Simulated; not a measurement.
# HfSeS: further runs on the relaxed cell, part 2 of 2

Aim: for HfSeS, relax it again with other functionals.

DFT PBE+D3(BJ), scalar-relativistic, plane waves, PAW. Steps at another level of theory say so in their titles or inputs.

## (3) The cell under PBE

File input.yaml:

```yaml
crystal:
  lattice:
    - [3.6611701696, 0.0, 0.0]
    - [-1.8305850848, 3.1706663744, 0.0]
    - [0.0, 0.0, 5.9343330028]
  atoms:
    - { symbol: Hf, position: [0.6666666667, 0.3333333333, 0.9871544736] }
    - { symbol: Se, position: [0.0, 0.0, 0.2625406659] }
    - { symbol: S, position: [0.3333333333, 0.6666666667, 0.7503048605] }
basis:
  ecutwfc: 420
kpoints:
  mp_grid: { grid: [12, 12, 6] }
hamiltonian:
  xc: pbe
scf:
  occupations: { method: gaussian, width: 0.02 }
output:
  forces: true
  stress: true
  eigenvalues: true
relax:
  adjacent_minimum: "off"
  f_tol: 0.005
  max_steps: 50
  cell: { stress_tol: 0.05 }
```

Standard output:

```text
Warning: RAYON_NUM_THREADS=1 ignored (pool sized by the plan → 1); use --threads N
Engine: dft, aarch64-unknown-linux-gnu
Pseudopotentials: kind: paw
Pseudopotential: Hf, paw, valence charge 26, recommended cutoff 420 eV (normal), Hf.paw
Pseudopotential: Se, paw, valence charge 16, recommended cutoff 420 eV (normal), Se.paw
Pseudopotential: S, paw, valence charge 6, recommended cutoff 420 eV (normal), S.paw
Functional definition: PBE
  parameter kappa = 0.804
  parameter beta = 0.06672455060314922
  exchange = pbe_x(kappa = kappa, mu = beta*pi^2/3)
  correlation = pbe_c(beta = beta)
Crystal: 3 atoms, lattice volume = 68.888 Å³
Basis set: ecut = 420 eV, 1327 PW (Γ), exchange–correlation on 50×50×80 points (8 copies of the dense FFT grid, shifted against one another)
Bands: 29, of which v1, the nominal top of the filled ones, is band 24 counted from 1 (23 counted from 0)
Symmetry: 6 space group operations
Space group: P3m1 (ITA 156), of the structure as read, at distance tolerance 4.1e-5 Å
k-points: 100 of 864 (time reversal used)
Non-local potential: Hf, projectors of the file, l = 0: 3, l = 1: 2, l = 2: 2, l = 3: 3
Non-local potential: Se, projectors of the file, l = 0: 2, l = 1: 2, l = 2: 3, l = 3: 1
Non-local potential: S, projectors of the file, l = 0: 2, l = 1: 2, l = 2: 2
PAW form: soft (Blöchl's): semilocal exchange-correlation on the pseudo side does not see the compensation charge
PAW one-centre angular grid: Hf, 590 points (default); XC on 64 Gauss nodes
PAW one-centre angular grid: Se, 590 points (default); XC on 64 Gauss nodes
PAW one-centre angular grid: S, 110 points (default); XC on 64 Gauss nodes
Initial density: superposition of atomic densities (neutral atoms: chi_scale 0, normalization atom), corrected by the library's trained network
Initial wavefunctions: pseudopotential atomic-orbital guess
Functional: x = pbe(κ = 0.804, μ = 0.2195149727645171), c = pbe(β = 0.06672455060314922)
SCF iter   1: F=—  HF=-22096.806079 eV  |F-HF|=—  |Δ(HF+E_count)|=         —  Δρ=1.58e-3  dr2=2.36e-3  ethr=1.77e-3  ⟨swp⟩=5.6  Hψ=11094  notcnv=0
preconditioner: auto → Resta (q_TF=auto, 2.569 Å⁻¹)  ε∞=5.1  [insulator: Δε(μ)=0.553 eV  Ē_g=12.095 eV  σ=0.020 eV  W_gap=1.00  n_scr=22 (ndim 8)  ℏωp=24.5 eV  f_vac=0.066  D(μ)=0.00/eV (n_scr^D=0)  ε∞_Penn≈5.1]
SCF iter   2: F=—  HF=-22096.806008 eV  |F-HF|=—  |Δ(HF+E_count)|=   7.08e-5  Δρ=9.49e-4  dr2=5.23e-4  ethr=4.92e-6  ⟨swp⟩=2.0  Hψ=5426  notcnv=0  defer=58
SCF iter   3: F=—  HF=-22096.806219 eV  |F-HF|=—  |Δ(HF+E_count)|=   2.11e-4  Δρ=2.62e-4  dr2=1.05e-4  ethr=1.09e-6  ⟨swp⟩=3.0  Hψ=5187  notcnv=0  defer=61
SCF iter   4: F=—  HF=-22096.806222 eV  |F-HF|=—  |Δ(HF+E_count)|=   2.60e-6  Δρ=9.91e-5  dr2=9.18e-6  ethr=2.19e-7  ⟨swp⟩=2.0  Hψ=4422  notcnv=0  defer=58
SCF iter   5: F=—  HF=-22096.806267 eV  |F-HF|=—  |Δ(HF+E_count)|=   4.52e-5  Δρ=5.49e-5  dr2=2.67e-6  ethr=1.91e-8  ⟨swp⟩=2.0  Hψ=5200  notcnv=0  defer=60
SCF iter   6: F=—  HF=-22096.806267 eV  |F-HF|=—  |Δ(HF+E_count)|=   4.97e-7  Δρ=2.08e-5  dr2=3.14e-7  ethr=5.57e-9  ⟨swp⟩=2.0  Hψ=4600  notcnv=0  defer=59
SCF iter   7: F=-22096.806268 eV  HF=-22096.806268 eV  |F-HF|=7.68e-8  |Δ(HF+E_count)|=   3.39e-7  Δρ=8.04e-6  dr2=5.20e-8  ethr=2.08e-10  ⟨swp⟩=7.5  Hψ=11999  notcnv=0
SCF 1 converged in 7 iterations: F = -22096.806268 eV  dr2 = 5.20e-8
relax step   1: F+E_penalty+E_count = -22096.80626773 eV  Δ(F+E_penalty+E_count) = +0.000e0 eV  max|allowed force component| = 1.719e-2 eV/Å  Δτ_max = 0.0000 Å  P = +2.667 GPa  Ω = 68.888 Å³  (7 SCF iters, dr2 threshold 1.00e-7 eV, accepted)
Crystal: 3 atoms, lattice volume = 76.719 Å³
Basis set: ecut = 420 eV, 1521 PW (Γ), exchange–correlation on 50×50×80 points (8 copies of the dense FFT grid, shifted against one another)
Initial density: handed on by an earlier stage of this run
Initial wavefunctions: those handed on with the density
iter 1 solved again at ethr=1.61e-3 eV; its pass at ethr=3.10e-3 eV (dr2=7.72e-1 eV) is discarded
SCF iter   1: F=—  HF=-22097.027528 eV  |F-HF|=—  |Δ(HF+E_count)|=         —  Δρ=1.94e-2  dr2=7.72e-1  ethr=1.61e-3  ⟨swp⟩=1.0  Hψ=17463  notcnv=0
preconditioner: auto → Resta (q_TF=auto, 2.523 Å⁻¹)  ε∞=4.8  [insulator: Δε(μ)=1.252 eV  Ē_g=11.950 eV  σ=0.020 eV  W_gap=1.00  n_scr=22 (ndim 8)  ℏωp=23.2 eV  f_vac=0.172  D(μ)=0.00/eV (n_scr^D=0)  ε∞_Penn≈4.8]
SCF iter   2: F=—  HF=-22096.855757 eV  |F-HF|=—  |Δ(HF+E_count)|=   1.72e-1  Δρ=7.40e-3  dr2=7.23e-2  ethr=1.61e-3  ⟨swp⟩=2.9  Hψ=4167  notcnv=0
SCF iter   3: F=—  HF=-22096.839107 eV  |F-HF|=—  |Δ(HF+E_count)|=   1.67e-2  Δρ=2.09e-3  dr2=7.11e-3  ethr=1.51e-4  ⟨swp⟩=3.0  Hψ=6353  notcnv=0  defer=34
SCF iter   4: F=—  HF=-22096.837917 eV  |F-HF|=—  |Δ(HF+E_count)|=   1.19e-3  Δρ=1.48e-3  dr2=2.66e-3  ethr=1.48e-5  ⟨swp⟩=2.9  Hψ=6077  notcnv=0  defer=56
SCF iter   5: F=—  HF=-22096.838651 eV  |F-HF|=—  |Δ(HF+E_count)|=   7.34e-4  Δρ=5.18e-4  dr2=4.89e-4  ethr=5.54e-6  ⟨swp⟩=2.0  Hψ=4767  notcnv=0  defer=57
SCF iter   6: F=—  HF=-22096.838839 eV  |F-HF|=—  |Δ(HF+E_count)|=   1.88e-4  Δρ=2.11e-4  dr2=6.88e-5  ethr=1.02e-6  ⟨swp⟩=2.0  Hψ=5268  notcnv=0  defer=58
SCF iter   7: F=—  HF=-22096.838904 eV  |F-HF|=—  |Δ(HF+E_count)|=   6.46e-5  Δρ=9.16e-5  dr2=9.45e-6  ethr=1.43e-7  ⟨swp⟩=2.0  Hψ=5158  notcnv=0  defer=58
SCF iter   8: F=—  HF=-22096.838925 eV  |F-HF|=—  |Δ(HF+E_count)|=   2.06e-5  Δρ=2.60e-5  dr2=5.86e-7  ethr=1.97e-8  ⟨swp⟩=2.6  Hψ=4993  notcnv=0  defer=58
SCF iter   9: F=-22096.838926 eV  HF=-22096.838926 eV  |F-HF|=2.21e-7  |Δ(HF+E_count)|=   1.31e-6  Δρ=7.92e-6  dr2=6.40e-8  ethr=6.25e-10  ⟨swp⟩=8.4  Hψ=13821  notcnv=0
SCF 2 converged in 9 iterations: F = -22096.838926 eV  dr2 = 6.40e-8
relax step   2: F+E_penalty+E_count = -22096.83892627 eV  Δ(F+E_penalty+E_count) = -3.266e-2 eV  max|allowed force component| = 2.629e-1 eV/Å  Δτ_max = 0.1332 Å  P = -0.009 GPa  Ω = 76.719 Å³  energy of the carried Pulay correction = -1.117e-3 eV  (9 SCF iters, dr2 threshold 3.00e-7 eV, accepted)
Crystal: 3 atoms, lattice volume = 76.819 Å³
iter 1 solved again at ethr=3.64e-5 eV; its pass at ethr=3.10e-3 eV (dr2=1.75e-2 eV) is discarded
SCF iter   1: F=—  HF=-22096.861706 eV  |F-HF|=—  |Δ(HF+E_count)|=         —  Δρ=4.24e-3  dr2=1.97e-2  ethr=3.64e-5  ⟨swp⟩=2.0  Hψ=17654  notcnv=0
preconditioner: auto → Resta (q_TF=auto, 2.523 Å⁻¹)  ε∞=4.8  [insulator: Δε(μ)=0.700 eV  Ē_g=11.969 eV  σ=0.020 eV  W_gap=1.00  n_scr=22 (ndim 8)  ℏωp=23.2 eV  f_vac=0.152  D(μ)=0.00/eV (n_scr^D=0)  ε∞_Penn≈4.8]
SCF iter   2: F=—  HF=-22096.857521 eV  |F-HF|=—  |Δ(HF+E_count)|=   4.19e-3  Δρ=1.99e-3  dr2=2.54e-3  ethr=3.64e-5  ⟨swp⟩=3.0  Hψ=4407  notcnv=0
SCF iter   3: F=—  HF=-22096.857274 eV  |F-HF|=—  |Δ(HF+E_count)|=   2.46e-4  Δρ=5.97e-4  dr2=2.98e-4  ethr=5.30e-6  ⟨swp⟩=2.0  Hψ=5702  notcnv=0
SCF iter   4: F=—  HF=-22096.857342 eV  |F-HF|=—  |Δ(HF+E_count)|=   6.76e-5  Δρ=2.99e-4  dr2=8.34e-5  ethr=6.22e-7  ⟨swp⟩=2.8  Hψ=5084  notcnv=0
SCF iter   5: F=—  HF=-22096.857345 eV  |F-HF|=—  |Δ(HF+E_count)|=   2.96e-6  Δρ=1.15e-4  dr2=1.49e-5  ethr=1.74e-7  ⟨swp⟩=2.0  Hψ=5124  notcnv=0
SCF iter   6: F=—  HF=-22096.857342 eV  |F-HF|=—  |Δ(HF+E_count)|=   2.81e-6  Δρ=3.60e-5  dr2=1.76e-6  ethr=3.11e-8  ⟨swp⟩=2.0  Hψ=4622  notcnv=0
SCF iter   7: F=-22096.857344 eV  HF=-22096.857343 eV  |F-HF|=1.52e-7  |Δ(HF+E_count)|=   1.48e-6  Δρ=1.51e-5  dr2=2.78e-7  ethr=6.25e-10  ⟨swp⟩=7.6  Hψ=15351  notcnv=0
SCF 3 converged in 7 iterations: F = -22096.857344 eV  dr2 = 2.78e-7
relax step   3: F+E_penalty+E_count = -22096.85734354 eV  Δ(F+E_penalty+E_count) = -1.842e-2 eV  max|allowed force component| = 4.136e-1 eV/Å  Δτ_max = 0.0343 Å  P = -1.230 GPa  Ω = 76.819 Å³  energy of the carried Pulay correction = -1.131e-3 eV  (7 SCF iters, dr2 threshold 3.00e-7 eV, accepted)
[... from here on, the SCF cycles and remarks between the steps are left out ...]
relax step   4: F+E_penalty+E_count = -22096.86935962 eV  Δ(F+E_penalty+E_count) = -1.202e-2 eV  max|allowed force component| = 1.104e-1 eV/Å  Δτ_max = 0.0300 Å  P = -0.007 GPa  Ω = 76.916 Å³  energy of the carried Pulay correction = -1.144e-3 eV  (7 SCF iters, dr2 threshold 3.00e-7 eV, accepted)
relax step   5: F+E_penalty+E_count = -22096.87215318 eV  Δ(F+E_penalty+E_count) = -2.794e-3 eV  max|allowed force component| = 3.064e-2 eV/Å  Δτ_max = 0.0251 Å  P = +0.309 GPa  Ω = 77.833 Å³  energy of the carried Pulay correction = -1.266e-3 eV  (7 SCF iters, dr2 threshold 3.00e-7 eV, accepted)
relax step   6: F+E_penalty+E_count = -22096.87341099 eV  Δ(F+E_penalty+E_count) = -1.258e-3 eV  max|allowed force component| = 8.387e-3 eV/Å  Δτ_max = 0.0196 Å  P = +0.014 GPa  Ω = 79.191 Å³  energy of the carried Pulay correction = -1.445e-3 eV  (8 SCF iters, dr2 threshold 3.00e-7 eV, accepted)
relax step   7: F+E_penalty+E_count = -22096.87354026 eV  Δ(F+E_penalty+E_count) = -1.293e-4 eV  max|allowed force component| = 3.051e-3 eV/Å  Δτ_max = 0.0089 Å  P = +0.005 GPa  Ω = 79.683 Å³  energy of the carried Pulay correction = -1.509e-3 eV  (8 SCF iters, dr2 threshold 1.02e-8 eV, accepted)
relax step   8: F+E_penalty+E_count = -22096.87353118 eV  Δ(F+E_penalty+E_count) = +9.080e-6 eV  max|allowed force component| = 1.714e-3 eV/Å  Δτ_max = 0.0041 Å  P = -0.001 GPa  Ω = 79.917 Å³  energy of the carried Pulay correction = -1.540e-3 eV  (10 SCF iters, accepted)
relax step   9: F+E_penalty+E_count = -22096.87712332 eV  Δ(F+E_penalty+E_count) = -3.592e-3 eV  max|allowed force component| = 2.303e-3 eV/Å  Δτ_max = 0.0000 Å  P = +0.055 GPa  Ω = 79.917 Å³  stress off target by 1.39e-1 GPa  SCF on the basis re-selected at this cell (its energy is not comparable with the rows above)  (8 SCF iters)
relax step  10: F+E_penalty+E_count = -22096.87782169 eV  Δ(F+E_penalty+E_count) = -6.984e-4 eV  max|allowed force component| = 5.270e-3 eV/Å  Δτ_max = 0.0198 Å  P = +0.046 GPa  Ω = 81.092 Å³  energy of the carried Pulay correction = -1.511e-4 eV  (8 SCF iters, dr2 threshold 4.80e-8 eV, accepted)
relax step  11: F+E_penalty+E_count = -22096.87789300 eV  Δ(F+E_penalty+E_count) = -7.130e-5 eV  max|allowed force component| = 3.833e-2 eV/Å  Δτ_max = 0.0305 Å  P = +0.067 GPa  Ω = 82.887 Å³  energy of the carried Pulay correction = -3.989e-4 eV  (10 SCF iters, dr2 threshold 1.74e-9 eV, accepted)
relax step  12: F+E_penalty+E_count = -22096.87800043 eV  Δ(F+E_penalty+E_count) = -1.074e-4 eV  max|allowed force component| = 1.525e-2 eV/Å  Δτ_max = 0.0061 Å  P = -0.014 GPa  Ω = 83.407 Å³  energy of the carried Pulay correction = -4.736e-4 eV  (7 SCF iters, dr2 threshold 1.17e-7 eV, accepted)
relax step  13: F+E_penalty+E_count = -22096.87801931 eV  Δ(F+E_penalty+E_count) = -1.889e-5 eV  max|allowed force component| = 2.131e-3 eV/Å  Δτ_max = 0.0005 Å  P = -0.003 GPa  Ω = 83.393 Å³  energy of the carried Pulay correction = -4.717e-4 eV  (5 SCF iters, dr2 threshold 1.45e-8 eV, accepted)
Basis set: ecut = 420 eV, 1643 PW (Γ), exchange–correlation on 50×50×96 points (8 copies of the dense FFT grid, shifted against one another)
iter 1 solved again at ethr=2.49e-7 eV; its pass at ethr=3.10e-3 eV (dr2=1.20e-4 eV) is discarded
SCF iter   1: F=—  HF=-22096.872645 eV  |F-HF|=—  |Δ(HF+E_count)|=         —  Δρ=4.68e-4  dr2=4.54e-6  ethr=2.49e-7  ⟨swp⟩=3.8  Hψ=18914  notcnv=0
preconditioner: auto → Resta (q_TF=auto, 2.488 Å⁻¹)  ε∞=4.4  [insulator: Δε(μ)=0.781 eV  Ē_g=11.998 eV  σ=0.020 eV  W_gap=1.00  n_scr=22 (ndim 8)  ℏωp=22.3 eV  f_vac=0.228  D(μ)=0.00/eV (n_scr^D=0)  ε∞_Penn≈4.4]
SCF iter   2: F=—  HF=-22096.876656 eV  |F-HF|=—  |Δ(HF+E_count)|=   4.01e-3  Δρ=2.37e-4  dr2=1.14e-6  ethr=9.47e-9  ⟨swp⟩=3.0  Hψ=5536  notcnv=0
SCF iter   3: F=—  HF=-22096.878258 eV  |F-HF|=—  |Δ(HF+E_count)|=   1.60e-3  Δρ=8.15e-5  dr2=1.91e-7  ethr=2.38e-9  ⟨swp⟩=3.0  Hψ=4823  notcnv=0
SCF iter   4: F=—  HF=-22096.878492 eV  |F-HF|=—  |Δ(HF+E_count)|=   2.34e-4  Δρ=9.46e-6  dr2=1.19e-8  ethr=3.98e-10  ⟨swp⟩=2.8  Hψ=4635  notcnv=0
SCF iter   5: F=—  HF=-22096.878495 eV  |F-HF|=—  |Δ(HF+E_count)|=   2.85e-6  Δρ=1.60e-6  dr2=2.46e-9  ethr=2.49e-11  ⟨swp⟩=3.1  Hψ=6031  notcnv=0
SCF iter   6: F=—  HF=-22096.878495 eV  |F-HF|=—  |Δ(HF+E_count)|=   1.99e-8  Δρ=5.97e-7  dr2=5.53e-10  ethr=5.12e-12  ⟨swp⟩=2.6  Hψ=4868  notcnv=0
SCF iter   7: F=—  HF=-22096.878495 eV  |F-HF|=—  |Δ(HF+E_count)|=   2.52e-9  Δρ=2.29e-7  dr2=1.09e-10  ethr=1.15e-12  ⟨swp⟩=2.4  Hψ=4307  notcnv=0
SCF iter   8: F=-22096.878495 eV  HF=-22096.878495 eV  |F-HF|=0.00e0  |Δ(HF+E_count)|=  3.27e-10  Δρ=8.37e-8  dr2=1.07e-11  ethr=1.00e-12  ⟨swp⟩=6.6  Hψ=13957  notcnv=0
SCF 14 converged in 8 iterations: F = -22096.878495 eV  dr2 = 1.07e-11
relax step  14: F+E_penalty+E_count = -22096.87849530 eV  Δ(F+E_penalty+E_count) = -4.760e-4 eV  max|allowed force component| = 1.939e-3 eV/Å  Δτ_max = 0.0000 Å  P = -0.006 GPa  Ω = 83.393 Å³  stress off target by 7.09e-3 GPa  SCF on the basis re-selected at this cell (its energy is not comparable with the rows above)  (8 SCF iters)
basis re-selected at this cell: Δ(F+E_penalty+E_count) = -4.760e-4 eV, ΔP = -0.003 GPa vs the last step (what re-selecting the basis moved, of the pressure what is left beyond the Pulay correction that the steps carried, after the strain that the cell walked since its last selection, with what the two solves' SCF thresholds leave and, on support functions, any second-order correction that the steps lacked; it is no measure of the basis error at this ecutwfc). The dense FFT grid was sized anew with the basis: this SCF ran on 25×25×48 points, the steps before it on 25×25×45, so part of this shift can come from that change (see relax.cell in the input reference). This SCF's stress stands 7.09e-3 GPa from its target on what of the cell is left free (relax.cell.stress_tol is 5.00e-2 GPa) and its largest allowed force component is 1.94e-3 eV/Å (relax.f_tol is 5.00e-3 eV/Å): within both
SCF converged after 8 iterations
Free energy (F): -22096.878495 eV
Harris-Foulkes:  -22096.878495 eV  (|F-HF|=0.00e0)
Internal energy: -22096.878495 eV  (E = F + TS)
E sigma→0 (E₀):  -22096.878495 eV
Fermi energy:    8.043348 eV
--- Per-component energies (eV) ---
  E_band       = -662.356560
  E_kinetic    = 645.011848
  E_local      = -12235.666588  (includes V_loc(G=0)·N_el)
  E_nonlocal   = -1811.820540
  E_hartree    = 5775.319323
  E_xc         = -500.772188
  E_vxc        = -450.945690  (∫ρ·V_xc dr)
  E_paw        = -9437.684062  (= ΣΔE_a)
  E_vpaw       = 1640.426443  (= ΣTr[D̂ρ^β])
  E_aug_tail   = -0.000581  (compensation charges beyond the density's cutoff)
  E_ewald      = -4531.265706
  E_smearing   = -0.000000  (= −TS)
  E_closure    = 0.000000  (closes the sum)
  Σ components = -22096.878495   (vs F -22096.878495, Δ=0.00e0)
--- Forces (eV/Å), atoms counted from 1 ---
  atom   1  Hf    -0.00000000    -0.00000000    -0.00193944
  atom   2  Se     0.00000000     0.00000000     0.00007409
  atom   3  S     -0.00000000    -0.00000000     0.00186292
  max |Σ_I F_I| component: 2.42e-6 eV/Å
--- Stress (GPa, compression-positive) ---
       -0.007089       0.000000       0.000000
        0.000000      -0.007089      -0.000000
        0.000000      -0.000000      -0.003137
  P = ⅓ Tr σ = -0.0058 GPa (-0.058 kbar)
--- Band table (eV; the first three rows and the last of 100) ---
  k-point 0: bands = ["-54.7645", "-38.9280", "-38.9280", "-38.9212", "-38.9212", "-38.9174", "-23.4207", "-23.3385", "-23.3385", "-5.5539", "-4.8671", "-4.7325", "-4.7087", "-4.7087", "-4.7041", "-4.7041", "-4.6976", "-4.1251", "3.1122", "4.8047", "4.8047", "6.8844", "7.6528", "7.6528", "9.2742", "9.2742", "9.7875", "12.0554", "12.7875"]
  k-point 1: bands = ["-54.7645", "-38.9280", "-38.9280", "-38.9212", "-38.9212", "-38.9174", "-23.4207", "-23.3385", "-23.3385", "-5.5447", "-4.8696", "-4.7325", "-4.7087", "-4.7087", "-4.7041", "-4.7041", "-4.6976", "-4.1389", "3.1884", "4.8059", "4.8059", "6.6799", "7.6475", "7.6475", "9.2728", "9.2728", "9.8594", "12.3048", "12.8084"]
  k-point 2: bands = ["-54.7645", "-38.9280", "-38.9280", "-38.9212", "-38.9212", "-38.9174", "-23.4207", "-23.3385", "-23.3385", "-5.5256", "-4.8752", "-4.7325", "-4.7087", "-4.7087", "-4.7041", "-4.7041", "-4.6976", "-4.1665", "3.3586", "4.8083", "4.8083", "6.2919", "7.6371", "7.6371", "9.2701", "9.2701", "9.9594", "12.8508", "12.8508"]
  k-point 99: bands = ["-54.7594", "-38.9276", "-38.9276", "-38.9212", "-38.9211", "-38.9169", "-23.4447", "-23.4402", "-23.3863", "-4.8015", "-4.7555", "-4.7229", "-4.7182", "-4.7117", "-4.7104", "-4.6969", "-4.2002", "-4.0110", "3.6401", "3.7891", "4.1231", "5.4717", "5.4992", "5.6504", "9.9916", "10.4983", "10.7226", "12.9574", "13.2954"]
--- Relaxed structure (12 steps of the walk, 12 accepted, 2 SCFs on fresh bases) ---
  F+E_penalty+E_count = -22096.87849530 eV   max|allowed force component| = 1.939e-3 eV/Å   (the final SCF, on the basis selected at the relaxed cell)
  cell:  # Å, volume = 83.3929 Å³
    - [3.71138114464557, 7.797653440504354e-32, 8.999458678648811e-17]
    - [-1.855690572322785, 3.214150354389632, -4.4997293393244045e-17]
    - [1.4587080679264928e-16, -1.4300501957436164e-31, 6.990806710333664]
  atoms:
    - { symbol: Hf, position: [0.6666666666666666, 0.3333333333333333, 0.9887095041168571] }
    - { symbol: Se, position: [-8.517626645532123e-18, 4.100671876824423e-33, 0.22154980837823615] }
    - { symbol: S, position: [0.3333333333333333, 0.6666666666666666, 0.789740687504907] }
```

It took 4.8 min on 1 thread of an Arm CPU, shared host; peak memory 0.48 GiB.

Relaxation path:

```
step  energy from step 1 (eV/cell)  largest force component (eV/Å)  pressure (GPa)  volume (Å³)
   1                        0.0000                          0.0172            2.67        68.89
   2                       -0.0327                          0.2629           -0.01        76.72
   3                       -0.0511                          0.4136           -1.23        76.82
   4                       -0.0631                          0.1104           -0.01        76.92
   5                       -0.0659                          0.0306            0.31        77.83
   6                       -0.0671                          0.0084            0.01        79.19
   7                       -0.0673                          0.0031            0.01        79.68
   8                       -0.0673                          0.0017            0.00        79.92
   9                       -0.0709                          0.0023            0.05        79.92
  10                       -0.0716                          0.0053            0.05        81.09
  11                       -0.0716                          0.0383            0.07        82.89
  12                       -0.0717                          0.0152           -0.01        83.41
  13                       -0.0718                          0.0021            0.00        83.39
  14                       -0.0722                          0.0019           -0.01        83.39
```

Step 1 is the start. Steps 9, 14 each repeat the geometry before them on a plane-wave basis chosen anew, so the energy can jump there without any move.

|  | before | after | change |
| --- | --- | --- | --- |
| a (Å) | 3.661 | 3.711 | +1.4 % |
| b (Å) | 3.661 | 3.711 | +1.4 % |
| c (Å) | 5.934 | 6.991 | +17.8 % |
| volume (Å³/atom) | 22.96 | 27.80 | +21.1 % |
| shortest distance (Å) | 2.538 | 2.555 | +0.6 % |
| space group (0.01 Å) | P3m1 | P3m1 | same |

The end holds layers, chains or molecules that no bond joins, and this functional has no dispersion term, so the space between them comes out too large.

Forces and stress were held to the start's 6 operations: a distortion of lower symmetry was not tested.

## (4) One structure, several functionals

Lengths are those of the vectors of the cell that was run.

```csv
functional,a (Å),b (Å),c (Å),volume (Å³/atom),against the listed cell,gap on the mesh (eV)
PBE+D3(BJ),3.661,3.661,5.934,22.96,-7.6 %,0.54
PBEsol,3.647,3.647,6.086,23.37,-6.0 %,0.46
PBE,3.711,3.711,6.991,27.80,+11.8 %,0.78
```

## (5) Conclusions

The summary covers parts 1 to 2.

The volumes rise in the order PBE+D3(BJ), PBEsol, PBE, over 21.1 %. These runs have no spin-orbit coupling; with Hf it would split and shift bands. 
